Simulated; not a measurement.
The geometry is COD entry 1523971, unchecked; take it as a test cell. The listed cell was then made from it by scaling, straining or moving an atom.

ScCo: DFT, r2SCAN, PAW with the program's default frozen-core files, scalar-relativistic.

The relaxation starts from this cell:

```
CELL_PARAMETERS angstrom
3.14500 0.00000 0.00000
0.00000 3.14500 0.00000
0.00000 0.00000 3.14500
ATOMIC_POSITIONS crystal
Sc 0.50586 0.50915 0.50589
Co 0.98982 0.98579 0.97944
```

Output:

```
Warning: output.stress: scf.convergence.dr2_threshold = 1e-7 eV (the SCF's general default) is looser than the 2e-10 eV advised for a printed stress (1e-10 eV for each atom of the cell: 2). What an SCF threshold leaves in a stress goes as its square root, and in the free energy as the threshold itself, and one threshold admits the most on a small cell: of the crystals measured, under no hybrid functional and no lock of the moments, on runs that ended without the residual-converged pass, on stresses that held no estimate of that error, the worst erred by over 100 MPa in a component at 1e-7 eV an atom and by under 5 at 1e-10. Every solve of this run answers to scf.convergence.dr2_threshold, and the tensor of one is reported: a single SCF on the reported geometry and on this run's grids (its basis.xc_grid and basis.ecutrho_ratio typed), with scf.convergence.dr2_threshold at 2e-10 eV or tighter, prints it and tightens no other solve. Else set scf.convergence.dr2_threshold to 2e-10 eV or tighter. The threshold is an SCF's pass mark: one that does not reach it within its budget of iterations ends unconverged, or closes short of it on a stop that the run arms, and scf.convergence.dr2_threshold's page says what that costs each kind of run
Engine: dft
Pseudopotentials: kind: paw
Pseudopotential: Sc, paw, valence charge 11, recommended cutoff 500 eV (meta_gga)
Pseudopotential: Co, paw, valence charge 17, recommended cutoff 500 eV (meta_gga)
Functional definition: r2SCAN
  parameter k0 = 0.174
  parameter k1 = 0.065
  parameter a1 = 4.9479
  exchange = r2scan_x(k0 = k0, k1 = k1, a1 = a1)
  correlation = r2scan_c
Crystal: 2 atoms, lattice volume = 31.107 Å³
Basis set: ecut = 500 eV, 751 PW (Γ), exchange–correlation on 96×96×96 points (64 copies of the dense FFT grid, shifted against one another)
Bands: 19, of which v1, the nominal top of the filled ones, is band 14 counted from 1 (13 counted from 0)
Symmetry: 1 space group operations
Space group: P1 (ITA 1), of the structure as read, at distance tolerance 3.1e-5 Å
Magnetic group: BNS 1.1 (UNI 1), of the structure as read, at distance tolerance 3.1e-5 Å
k-points: 172 of 343 (time reversal used)
Non-local potential: Sc, projectors of the file, l = 0: 3, l = 1: 2, l = 2: 3, l = 3: 1
Non-local potential: Co, projectors of the file, l = 0: 3, l = 1: 2, l = 2: 3, l = 3: 1
PAW form: soft (Blöchl's): semilocal exchange-correlation on the pseudo side does not see the compensation charge
PAW frozen core: Sc, regenerated for the run's functional (the file was generated under x = pbe(κ = 0.804, μ = 0.2195149727645171), c = pbe(β = 0.06672455060314922))
PAW frozen core: Co, regenerated for the run's functional (the file was generated under x = pbe(κ = 0.804, μ = 0.2195149727645171), c = pbe(β = 0.06672455060314922))
PAW one-centre angular grid: Sc, 590 points (default); XC on 160 Gauss nodes
PAW one-centre angular grid: Co, 590 points (default); XC on 160 Gauss nodes
Initial density: superposition of atomic densities (chi_scale 0.1, normalization cell)
Starting moments: Σ|m| = 2 μB on 1 of 2 sites
Initial wavefunctions: pseudopotential atomic-orbital guess
Functional: x = r2scan, c = r2scan; τ floored in thin density (d = 2e-4 eV/Å³)
iter 1 solved again at ethr=2.03e-3 eV; its pass at ethr=3.10e-3 eV (dr2=5.70e-1 eV) is discarded
SCF iter   1: F=—  HF=-7271.587979 eV  |F-HF|=—  |Δ(HF+E_count)|=         —  Δρ=3.18e-2 (↑3.10e-2 ↓3.18e-2)  dr2=7.36e-1  dr2_τ=8.59e-3  dr2_m=5.93e-2  M=1.286 μB ∫|m|=2.217 μB  β_m=0.84  ethr=2.03e-3  ⟨swp⟩=2.1  Hψ=37235  notcnv=0
Mixer restart at iter 1: flushing history
preconditioner: auto → none  [metal: Δε(μ)=0.001 eV  Ē_g=13.701 eV  σ=0.050 eV  W_gap=0.01  n_scr=6 (ndim 8)  ℏωp=28.2 eV  f_vac=0.000  D(μ)=2.89/eV (n_scr^D=32)  sad-step TF]
SCF iter   2: F=—  HF=-7271.622297 eV  |F-HF|=—  |Δ(HF+E_count)|=   3.43e-2  Δρ=2.05e-2 (↑1.92e-2 ↓2.05e-2)  dr2=4.85e-1  dr2_τ=2.25e-3  dr2_m=1.24e-2  M=1.099 μB ∫|m|=2.328 μB  β_m=1.00  ethr=2.03e-3  ⟨swp⟩=2.3  Hψ=11860  notcnv=0  defer=76  κ⁻¹=1.0e0(r=1)
SCF iter   3: F=—  HF=-7271.911843 eV  |F-HF|=—  |Δ(HF+E_count)|=   2.90e-1  Δρ=1.35e-2 (↑9.94e-3 ↓1.35e-2)  dr2=7.54e-2  dr2_τ=1.40e-3  dr2_m=1.05e-2  M=0.887 μB ∫|m|=2.451 μB  β_m=1.00  ethr=1.73e-3  ⟨swp⟩=2.0  Hψ=10714  notcnv=0  defer=170  κ⁻¹=1.8e-1(r=2)
SCF iter   4: F=—  HF=-7272.467798 eV  |F-HF|=—  |Δ(HF+E_count)|=         —  Δρ=3.33e-2 (↑3.33e-2 ↓2.21e-2)  dr2=1.32e-1  dr2_τ=3.11e-3  dr2_m=1.56e-1  M=0.364 μB ∫|m|=2.435 μB  β_m=1.00  ethr=2.69e-4  ⟨swp⟩=2.6  Hψ=10870  notcnv=0  defer=174
Mixer restart at iter 4: flushing history
SCF iter   5: F=—  HF=-7272.835584 eV  |F-HF|=—  |Δ(HF+E_count)|=         —  Δρ=9.09e-2 (↑5.84e-2 ↓9.09e-2)  dr2=5.33e0  dr2_τ=1.95e-2  dr2_m=7.84e-2  M=0.304 μB ∫|m|=2.129 μB  β_m=1.00  ethr=1.79e-4  ⟨swp⟩=3.2  Hψ=16736  notcnv=0  defer=171
Mixer restart at iter 5: flushing history
SCF iter   6: F=—  HF=-7273.006514 eV  |F-HF|=—  |Δ(HF+E_count)|=   1.71e-1  Δρ=5.80e-2 (↑5.80e-2 ↓3.68e-2)  dr2=1.68e0  dr2_τ=6.77e-3  dr2_m=3.85e-2  M=0.148 μB ∫|m|=2.117 μB  β_m=0.80  ethr=1.79e-4  ⟨swp⟩=3.3  Hψ=19245  notcnv=0  defer=238  κ⁻¹=1.0e0(r=1)
SCF iter   7: F=—  HF=-7272.658570 eV  |F-HF|=—  |Δ(HF+E_count)|=   3.48e-1  Δρ=5.14e-3 (↑2.97e-3 ↓5.14e-3)  dr2=2.86e-2  dr2_τ=2.08e-4  dr2_m=8.01e-4  M=0.207 μB ∫|m|=2.140 μB  β_m=1.00  ethr=1.79e-4  ⟨swp⟩=3.0  Hψ=16548  notcnv=0  defer=232  κ⁻¹=2.7e-3(r=2)
SCF iter   8: F=—  HF=-7272.678637 eV  |F-HF|=—  |Δ(HF+E_count)|=   2.01e-2  Δρ=2.31e-3 (↑1.73e-3 ↓2.31e-3)  dr2=7.66e-3  dr2_τ=3.11e-5  dr2_m=4.84e-5  M=0.201 μB ∫|m|=2.135 μB  β_m=1.00  ethr=1.02e-4  ⟨swp⟩=1.9  Hψ=9934  notcnv=0  defer=232  κ⁻¹=7.5e-5(r=3)
SCF iter   9: F=—  HF=-7272.693364 eV  |F-HF|=—  |Δ(HF+E_count)|=   1.47e-2  Δρ=1.59e-3 (↑6.75e-4 ↓1.59e-3)  dr2=1.82e-3  dr2_τ=6.80e-6  dr2_m=9.72e-5  M=0.199 μB ∫|m|=2.117 μB  β_m=1.00  ethr=2.73e-5  ⟨swp⟩=2.0  Hψ=10072  notcnv=0  defer=232  κ⁻¹=9.3e-6(r=4)
SCF iter  10: F=—  HF=-7272.698334 eV  |F-HF|=—  |Δ(HF+E_count)|=   4.97e-3  Δρ=6.80e-4 (↑6.80e-4 ↓4.91e-4)  dr2=2.44e-5  dr2_τ=1.34e-6  dr2_m=7.76e-5  M=0.197 μB ∫|m|=2.094 μB  β_m=1.00  ethr=6.49e-6  ⟨swp⟩=2.0  Hψ=11475  notcnv=0  defer=232  κ⁻¹=1.1e-6(r=5)
SCF iter  11: F=—  HF=-7272.698731 eV  |F-HF|=—  |Δ(HF+E_count)|=   3.98e-4  Δρ=4.86e-4 (↑1.11e-4 ↓4.86e-4)  dr2=7.00e-5  dr2_τ=4.80e-7  dr2_m=1.57e-5  M=0.198 μB ∫|m|=2.078 μB  β_m=1.00  ethr=8.71e-8  ⟨swp⟩=2.0  Hψ=11629  notcnv=0  defer=232  κ⁻¹=1.7e-7(r=6)
SCF iter  12: F=—  HF=-7272.698864 eV  |F-HF|=—  |Δ(HF+E_count)|=   1.32e-4  Δρ=2.20e-4 (↑2.20e-4 ↓1.60e-4)  dr2=3.40e-6  dr2_τ=9.92e-8  dr2_m=7.58e-6  M=0.198 μB ∫|m|=2.072 μB  β_m=1.00  ethr=8.71e-8  ⟨swp⟩=2.0  Hψ=11275  notcnv=0  defer=232  κ⁻¹=3.8e-8(r=7)
SCF iter  13: F=—  HF=-7272.698905 eV  |F-HF|=—  |Δ(HF+E_count)|=   4.15e-5  Δρ=7.56e-5 (↑7.56e-5 ↓5.93e-5)  dr2=4.99e-6  dr2_τ=3.10e-8  dr2_m=5.68e-8  M=0.197 μB ∫|m|=2.062 μB  β_m=1.00  ethr=1.22e-8  ⟨swp⟩=2.5  Hψ=12157  notcnv=0  defer=232  κ⁻¹=4.4e-9(r=8)
SCF iter  14: F=—  HF=-7272.698911 eV  |F-HF|=—  |Δ(HF+E_count)|=   6.04e-6  Δρ=2.19e-5 (↑1.27e-5 ↓2.19e-5)  dr2=6.42e-8  dr2_τ=1.87e-9  dr2_m=6.09e-8  M=0.197 μB ∫|m|=2.062 μB  β_m=1.00  ethr=1.22e-8  ⟨swp⟩=2.0  Hψ=8815  notcnv=0  defer=232  κ⁻¹=6.5e-9(r=8)
SCF iter  15: F=—  HF=-7272.698913 eV  |F-HF|=—  |Δ(HF+E_count)|=   1.66e-6  Δρ=1.20e-5 (↑1.20e-5 ↓5.86e-6)  dr2=3.62e-8  dr2_τ=8.44e-10  dr2_m=9.37e-9  M=0.197 μB ∫|m|=2.061 μB  β_m=1.00  ethr=2.29e-10  ⟨swp⟩=2.3  Hψ=11547  notcnv=0  defer=232  κ⁻¹=1.4e-7(r=8)
SCF iter  16: F=-7272.698913 eV  HF=-7272.698913 eV  |F-HF|=3.76e-8  |Δ(HF+E_count)|=   3.28e-7  Δρ=1.32e-5 (↑1.32e-5 ↓7.32e-6)  dr2=1.19e-7  dr2_τ=3.68e-10  dr2_m=3.44e-9  M=0.197 μB ∫|m|=2.061 μB  ethr=1.29e-10  ⟨swp⟩=1.5  Hψ=19646  notcnv=0
SCF 1 converged in 16 iterations: F = -7272.698913 eV  dr2 = 1.19e-7
  greatest PAW one-centre occupation: 1.004 electrons in one spin orbital (limit 2), on the Co atom at site 1 (counted from 0), in its partial waves of l = 1
relax step   1: F+E_penalty+E_count = -7272.69891319 eV  Δ(F+E_penalty+E_count) = +0.000e0 eV  max|allowed force component| = 3.866e-1 eV/Å  Δτ_max = 0.0000 Å  (16 SCF iters, dr2 threshold 2.50e-6 eV, accepted)
Initial density: handed on by an earlier stage of this run
Starting moments: Σ|m| = 2 μB on 1 of 2 sites; this step starts from the density that it was given
Initial wavefunctions: those handed on with the density
iter 1 solved again at ethr=1.13e-4 eV; its pass at ethr=3.10e-3 eV (dr2=3.16e-2 eV) is discarded
SCF iter   1: F=—  HF=-7272.549187 eV  |F-HF|=—  |Δ(HF+E_count)|=         —  Δρ=1.00e-2 (↑8.15e-3 ↓1.00e-2)  dr2=3.13e-2  dr2_τ=1.20e-1  dr2_m=1.33e-2  M=0.195 μB ∫|m|=2.066 μB  β_m=1.00  ethr=1.13e-4  ⟨swp⟩=1.1  Hψ=27237  notcnv=0  defer=212
preconditioner: auto → none  [metal: Δε(μ)=0.100 eV  Ē_g=4.815 eV  σ=0.050 eV  W_gap=0.38  n_scr=6 (ndim 8)  ℏωp=23.1 eV  f_vac=0.000  D(μ)=1.07/eV (n_scr^D=6)]
SCF iter   2: F=—  HF=-7272.726409 eV  |F-HF|=—  |Δ(HF+E_count)|=   1.77e-1  Δρ=3.53e-3 (↑3.04e-3 ↓3.53e-3)  dr2=1.91e-3  dr2_τ=4.30e-4  dr2_m=1.39e-4  M=0.197 μB ∫|m|=2.067 μB  β_m=1.00  ethr=1.12e-4  ⟨swp⟩=2.0  Hψ=12867  notcnv=0  defer=220  κ⁻¹=1.0e0(r=1)
SCF iter   3: F=—  HF=-7272.728246 eV  |F-HF|=—  |Δ(HF+E_count)|=   1.84e-3  Δρ=2.27e-3 (↑2.18e-3 ↓2.27e-3)  dr2=7.76e-4  dr2_τ=7.71e-5  dr2_m=1.89e-5  M=0.197 μB ∫|m|=2.070 μB  β_m=1.00  ethr=6.83e-6  ⟨swp⟩=2.0  Hψ=8761  notcnv=0  defer=220  κ⁻¹=4.0e-3(r=2)
SCF iter   4: F=—  HF=-7272.729222 eV  |F-HF|=—  |Δ(HF+E_count)|=   9.75e-4  Δρ=1.13e-3 (↑1.13e-3 ↓1.08e-3)  dr2=1.69e-4  dr2_τ=1.90e-5  dr2_m=1.14e-6  M=0.197 μB ∫|m|=2.072 μB  β_m=1.00  ethr=2.77e-6  ⟨swp⟩=2.3  Hψ=9348  notcnv=0  defer=220  κ⁻¹=1.0e-3(r=3)
SCF iter   5: F=—  HF=-7272.729576 eV  |F-HF|=—  |Δ(HF+E_count)|=   3.54e-4  Δρ=3.34e-4 (↑3.34e-4 ↓3.14e-4)  dr2=2.08e-5  dr2_τ=1.59e-6  dr2_m=5.23e-7  M=0.196 μB ∫|m|=2.073 μB  β_m=1.00  ethr=6.05e-7  ⟨swp⟩=2.0  Hψ=11297  notcnv=0  defer=220  κ⁻¹=8.7e-5(r=4)
SCF iter   6: F=—  HF=-7272.729623 eV  |F-HF|=—  |Δ(HF+E_count)|=   4.75e-5  Δρ=8.41e-5 (↑7.05e-5 ↓8.41e-5)  dr2=1.96e-6  dr2_τ=8.81e-8  dr2_m=8.32e-8  M=0.196 μB ∫|m|=2.073 μB  β_m=1.00  ethr=7.42e-8  ⟨swp⟩=2.0  Hψ=11371  notcnv=0  defer=220  κ⁻¹=1.4e-5(r=5)
SCF iter   7: F=—  HF=-7272.729629 eV  |F-HF|=—  |Δ(HF+E_count)|=   5.55e-6  Δρ=2.93e-5 (↑2.63e-5 ↓2.93e-5)  dr2=3.97e-7  dr2_τ=9.13e-9  dr2_m=4.07e-9  M=0.196 μB ∫|m|=2.073 μB  β_m=1.00  ethr=7.00e-9  ⟨swp⟩=2.4  Hψ=11636  notcnv=0  defer=220  κ⁻¹=1.6e-6(r=6)
SCF iter   8: F=—  HF=-7272.729630 eV  |F-HF|=—  |Δ(HF+E_count)|=   1.30e-6  Δρ=1.80e-5 (↑1.66e-5 ↓1.80e-5)  dr2=1.31e-7  dr2_τ=3.50e-9  dr2_m=2.71e-9  M=0.196 μB ∫|m|=2.073 μB  β_m=1.00  ethr=1.42e-9  ⟨swp⟩=2.0  Hψ=8615  notcnv=0  defer=220  κ⁻¹=2.4e-7(r=7)
SCF iter   9: F=—  HF=-7272.729631 eV  |F-HF|=—  |Δ(HF+E_count)|=   1.00e-6  Δρ=7.35e-6 (↑7.33e-6 ↓7.35e-6)  dr2=5.36e-8  dr2_τ=3.41e-10  dr2_m=3.53e-10  M=0.196 μB ∫|m|=2.073 μB  β_m=1.00  ethr=4.66e-10  ⟨swp⟩=2.0  Hψ=8759  notcnv=0  defer=220  κ⁻¹=3.7e-8(r=8)
SCF iter  10: F=-7272.729627 eV  HF=-7272.729632 eV  |F-HF|=5.12e-6  |Δ(HF+E_count)|=   1.01e-6  Δρ=7.93e-5 (↑6.51e-5 ↓7.93e-5)  dr2=5.95e-6  dr2_τ=1.61e-8  dr2_m=2.17e-8  M=0.196 μB ∫|m|=2.074 μB  ethr=1.91e-10  ⟨swp⟩=1.0  Hψ=16557  notcnv=0
SCF 2 converged in 10 iterations: F = -7272.729627 eV  dr2 = 5.95e-6
relax step   2: F+E_penalty+E_count = -7272.72962716 eV  Δ(F+E_penalty+E_count) = -3.071e-2 eV  max|allowed force component| = 1.208e-1 eV/Å  Δτ_max = 0.0412 Å  (10 SCF iters, dr2 threshold 9.34e-6 eV, accepted)
SCF iter   1: F=—  HF=-7272.691719 eV  |F-HF|=—  |Δ(HF+E_count)|=         —  Δρ=4.76e-3 (↑3.81e-3 ↓4.76e-3)  dr2=6.97e-3  dr2_τ=2.70e-2  dr2_m=2.94e-3  M=0.195 μB ∫|m|=2.074 μB  β_m=1.00  ethr=2.51e-4  ⟨swp⟩=3.0  Hψ=16418  notcnv=0  defer=232
preconditioner: auto → none  [metal: Δε(μ)=0.102 eV  Ē_g=4.823 eV  σ=0.050 eV  W_gap=0.39  n_scr=0 (ndim 8)  ℏωp=23.1 eV  f_vac=0.000  D(μ)=1.07/eV (n_scr^D=6)]
SCF iter   2: F=—  HF=-7272.732539 eV  |F-HF|=—  |Δ(HF+E_count)|=   4.08e-2  Δρ=1.63e-3 (↑1.42e-3 ↓1.63e-3)  dr2=3.84e-4  dr2_τ=9.80e-5  dr2_m=2.55e-5  M=0.195 μB ∫|m|=2.074 μB  β_m=1.00  ethr=2.49e-5  ⟨swp⟩=2.0  Hψ=15592  notcnv=0  defer=232  κ⁻¹=1.0e0(r=1)
SCF iter   3: F=—  HF=-7272.732917 eV  |F-HF|=—  |Δ(HF+E_count)|=   3.79e-4  Δρ=1.06e-3 (↑1.03e-3 ↓1.06e-3)  dr2=1.71e-4  dr2_τ=1.70e-5  dr2_m=2.25e-6  M=0.196 μB ∫|m|=2.075 μB  β_m=1.00  ethr=1.37e-6  ⟨swp⟩=2.3  Hψ=9213  notcnv=0  defer=232  κ⁻¹=3.1e-3(r=2)
SCF iter   4: F=—  HF=-7272.733132 eV  |F-HF|=—  |Δ(HF+E_count)|=   2.14e-4  Δρ=4.80e-4 (↑4.80e-4 ↓4.50e-4)  dr2=3.06e-5  dr2_τ=3.38e-6  dr2_m=3.14e-7  M=0.196 μB ∫|m|=2.075 μB  β_m=1.00  ethr=6.12e-7  ⟨swp⟩=2.3  Hψ=9911  notcnv=0  defer=232  κ⁻¹=9.3e-4(r=3)
SCF iter   5: F=—  HF=-7272.733188 eV  |F-HF|=—  |Δ(HF+E_count)|=   5.62e-5  Δρ=1.55e-4 (↑1.55e-4 ↓1.46e-4)  dr2=4.39e-6  dr2_τ=3.48e-7  dr2_m=6.99e-8  M=0.196 μB ∫|m|=2.075 μB  β_m=1.00  ethr=1.09e-7  ⟨swp⟩=2.0  Hψ=11307  notcnv=0  defer=232  κ⁻¹=1.7e-4(r=4)
SCF iter   6: F=—  HF=-7272.733195 eV  |F-HF|=—  |Δ(HF+E_count)|=   7.55e-6  Δρ=5.06e-5 (↑4.43e-5 ↓5.06e-5)  dr2=7.04e-7  dr2_τ=3.36e-8  dr2_m=1.38e-8  M=0.196 μB ∫|m|=2.075 μB  β_m=1.00  ethr=1.57e-8  ⟨swp⟩=2.0  Hψ=10127  notcnv=0  defer=232  κ⁻¹=2.4e-5(r=5)
SCF iter   7: F=—  HF=-7272.733197 eV  |F-HF|=—  |Δ(HF+E_count)|=   1.20e-6  Δρ=1.17e-5 (↑1.07e-5 ↓1.17e-5)  dr2=4.14e-8  dr2_τ=1.89e-9  dr2_m=1.57e-9  M=0.196 μB ∫|m|=2.075 μB  β_m=1.00  ethr=2.51e-9  ⟨swp⟩=2.0  Hψ=11390  notcnv=0  defer=232  κ⁻¹=7.1e-7(r=6)
SCF iter   8: F=-7272.733196 eV  HF=-7272.733197 eV  |F-HF|=6.76e-7  |Δ(HF+E_count)|=   1.83e-7  Δρ=2.89e-5 (↑2.56e-5 ↓2.89e-5)  dr2=8.22e-7  dr2_τ=2.46e-9  dr2_m=2.09e-9  M=0.195 μB ∫|m|=2.075 μB  ethr=1.48e-10  ⟨swp⟩=1.9  Hψ=17499  notcnv=0
SCF 3 converged in 8 iterations: F = -7272.733196 eV  dr2 = 8.22e-7
relax step   3: F+E_penalty+E_count = -7272.73319616 eV  Δ(F+E_penalty+E_count) = -3.569e-3 eV  max|allowed force component| = 1.214e-3 eV/Å  Δτ_max = 0.0195 Å  (8 SCF iters, dr2 threshold 9.11e-7 eV, accepted)
iter 1 solved again at ethr=3.77e-11 eV; its pass at ethr=3.10e-3 eV (dr2=1.05e-8 eV) is discarded
SCF iter   1: F=—  HF=-7272.733197 eV  |F-HF|=—  |Δ(HF+E_count)|=         —  Δρ=6.36e-6 (↑5.86e-6 ↓6.36e-6)  dr2=1.43e-8  dr2_τ=5.10e-10  dr2_m=4.02e-10  M=0.196 μB ∫|m|=2.075 μB  β_m=1.00  ethr=3.77e-11  ⟨swp⟩=2.0  Hψ=23398  notcnv=0  defer=232
preconditioner: auto → none  [metal: Δε(μ)=0.102 eV  Ē_g=4.826 eV  σ=0.050 eV  W_gap=0.40  n_scr=0 (ndim 8)  ℏωp=23.1 eV  f_vac=0.000  D(μ)=1.07/eV (n_scr^D=6)]
SCF iter   2: F=—  HF=-7272.733197 eV  |F-HF|=—  |Δ(HF+E_count)|=   6.05e-9  Δρ=4.39e-6 (↑4.39e-6 ↓4.23e-6)  dr2=5.20e-9  dr2_τ=2.66e-10  dr2_m=4.22e-10  M=0.196 μB ∫|m|=2.075 μB  β_m=1.00  ethr=3.77e-11  ⟨swp⟩=2.0  Hψ=8647  notcnv=0  defer=232  κ⁻¹=1.0e0(r=1)
SCF iter   3: F=—  HF=-7272.733197 eV  |F-HF|=—  |Δ(HF+E_count)|=   1.36e-8  Δρ=2.88e-6 (↑2.67e-6 ↓2.88e-6)  dr2=3.62e-9  dr2_τ=1.02e-10  dr2_m=5.79e-11  M=0.196 μB ∫|m|=2.075 μB  β_m=1.00  ethr=1.86e-11  ⟨swp⟩=2.2  Hψ=8918  notcnv=0  defer=232  κ⁻¹=2.3e-1(r=2)
SCF iter   4: F=—  HF=-7272.733197 eV  |F-HF|=—  |Δ(HF+E_count)|=   1.97e-8  Δρ=1.57e-6 (↑8.03e-7 ↓1.57e-6)  dr2=1.60e-9  dr2_τ=1.47e-11  dr2_m=9.05e-11  M=0.196 μB ∫|m|=2.075 μB  β_m=1.00  ethr=1.29e-11  ⟨swp⟩=2.0  Hψ=11068  notcnv=0  defer=232  κ⁻¹=4.4e-2(r=3)
SCF iter   5: F=—  HF=-7272.733197 eV  |F-HF|=—  |Δ(HF+E_count)|=   4.04e-9  Δρ=1.20e-6 (↑5.89e-7 ↓1.20e-6)  dr2=9.48e-10  dr2_τ=4.84e-12  dr2_m=4.83e-11  M=0.196 μB ∫|m|=2.075 μB  β_m=1.00  ethr=5.72e-12  ⟨swp⟩=2.0  Hψ=8417  notcnv=0  defer=232  κ⁻¹=3.8e-3(r=4)
SCF iter   6: F=-7272.733197 eV  HF=-7272.733197 eV  |F-HF|=5.51e-8  |Δ(HF+E_count)|=   1.23e-8  Δρ=8.20e-6 (↑6.83e-6 ↓8.20e-6)  dr2=6.43e-8  dr2_τ=1.78e-10  dr2_m=2.14e-10  M=0.196 μB ∫|m|=2.075 μB  ethr=3.39e-12  ⟨swp⟩=1.0  Hψ=18306  notcnv=0
SCF 4 converged in 6 iterations: F = -7272.733197 eV  dr2 = 6.43e-8
relax step   4: F+E_penalty+E_count = -7272.73319674 eV  Δ(F+E_penalty+E_count) = -5.856e-7 eV  max|allowed force component| = 1.277e-3 eV/Å  Δτ_max = 0.0000 Å  (6 SCF iters, accepted)
iter 1 solved again at ethr=1.00e-12 eV; its pass at ethr=3.10e-3 eV (dr2=2.25e-10 eV) is discarded
SCF iter   1: F=—  HF=-7272.733197 eV  |F-HF|=—  |Δ(HF+E_count)|=         —  Δρ=1.02e-6 (↑4.94e-7 ↓1.02e-6)  dr2=5.74e-10  dr2_τ=1.74e-12  dr2_m=2.78e-11  M=0.196 μB ∫|m|=2.075 μB  β_m=1.00  ethr=1.00e-12  ⟨swp⟩=2.0  Hψ=31607  notcnv=0  defer=196
preconditioner: auto → none  [metal: Δε(μ)=0.102 eV  Ē_g=4.825 eV  σ=0.050 eV  W_gap=0.40  n_scr=0 (ndim 8)  ℏωp=23.1 eV  f_vac=0.000  D(μ)=1.07/eV (n_scr^D=6)]
SCF iter   2: F=-7272.733197 eV  HF=-7272.733197 eV  |F-HF|=3.04e-8  |Δ(HF+E_count)|=   4.77e-9  Δρ=6.07e-6 (↑4.91e-6 ↓6.07e-6)  dr2=3.55e-8  dr2_τ=1.16e-10  dr2_m=1.28e-10  M=0.196 μB ∫|m|=2.075 μB  ethr=1.00e-12  ⟨swp⟩=1.0  Hψ=17251  notcnv=0
SCF 5 converged in 2 iterations: F = -7272.733197 eV  dr2 = 3.55e-8
SCF converged after 2 iterations
Stability not checked: this state was not tested for a lower state beside it, because the mixer in use, unlike msr1, does not test its closes by its own steps (another_mixer; see scf.mixing.algorithm and scf.lower_state_search)
Magnetization: 0.1955 μB (14.0978 up, 13.9022 down)
Absolute magnetization: 2.0763 μB (∫|ρ↑−ρ↓|, with the PAW one-centre terms)
Spin contamination: 0.5710 ħ² per cell (⟨S²⟩ above its minimum at these occupations)
Per-site moments (μB) at R_I (Å): [(-0.3921313489846118, 1.1233323241383868), (1.0834304581704617, 1.1233323241383868)]
Free energy (F): -7272.733197 eV
Harris-Foulkes:  -7272.733197 eV  (|F-HF|=3.04e-8)
Internal energy: -7272.724920 eV  (E = F + TS)
E sigma→0 (E₀):  -7272.729059 eV
Entropy (-TS):   -0.008276 eV (-4.138 meV/atom)
Fermi energy:    13.684896 eV
--- Per-component energies (eV) ---
  E_band       = -464.198548
  E_kinetic    = 720.172256
  E_local      = -4125.530590  (includes V_loc(G=0)·N_el)
  E_nonlocal   = 540.443765
  E_hartree    = 1692.591981
  E_xc         = -258.633514
  E_vxc        = -372.989503  (∫ρ·V_xc dr)
  E_paw        = -2491.506742  (= ΣΔE_a)
  E_vpaw       = -635.796257  (= ΣTr[D̂ρ^β])
  E_aug_tail   = 0.000035  (compensation charges beyond the density's cutoff)
  E_vtau       = 24.305537  (kinetic-family band-sum trace: ∫τ·v_τ [+ j·A + Jᵃ·Aᵃ] dr)
  E_ewald      = -3349.728415
  E_core_change = -0.533698  (= ΣΔE_core)
  E_smearing   = -0.008276  (= −TS)
  E_closure    = 0.000000  (closes the sum)
  Σ components = -7272.733197   (vs F -7272.733197, Δ=0.00e0)
--- Forces (eV/Å), atoms counted from 1 ---
  atom   1  Sc    -0.00086269    -0.00118539    -0.00127746
  atom   2  Co     0.00086835     0.00119077     0.00127719
  max |Σ_I F_I| component: 5.66e-6 eV/Å
--- Stress (GPa, compression-positive) ---
       -0.937613      -0.000003       0.000007
       -0.000003      -0.937637       0.000008
        0.000007       0.000008      -0.937668
  P = ⅓ Tr σ = -0.9376 GPa (-9.376 kbar)
--- PAW observables at the nuclei: V_zz in 10²¹ V/m², potentials from the cell's mean, atoms counted from 1 ---
  atom   1  Sc V_zz =    +0.000012   η = 0.7596   by run symmetry: allowed
            electrostatic potential = -2373.069433 V   contact ρ = 48505.528935 e/Å³   contact ρ_s (e/Å³): all electrons -1.974333, valence -2.360824
  atom   2  Co V_zz =    +0.000013   η = 0.8574   by run symmetry: allowed
            electrostatic potential = -3388.606949 V   contact ρ = 114588.474808 e/Å³   contact ρ_s (e/Å³): all electrons +1.347459, valence +4.531207
--- Relaxed structure (4 steps of the walk, 4 accepted, 0 SCFs on fresh bases) ---
  F+E_penalty+E_count = -7272.73319674 eV   max|allowed force component| = 1.277e-3 eV/Å
  atoms:
    - { symbol: Sc, position: [0.49787038499384856, 0.4975130175673736, 0.49270984131592943] }
    - { symbol: Co, position: [-0.0021895149938486085, -0.002569287567373589, -0.007379271315929455] }
```

Time and hardware: the run behind this (2 atoms in its input) needed 4.4 min of wall time on one thread (processor not recorded). The command was `dft run input.yaml --threads 1 --pin off --max-ram 3072MiB --backend cpu --events-out ev --progress --plain --runs-dir out`. The program was a development build.
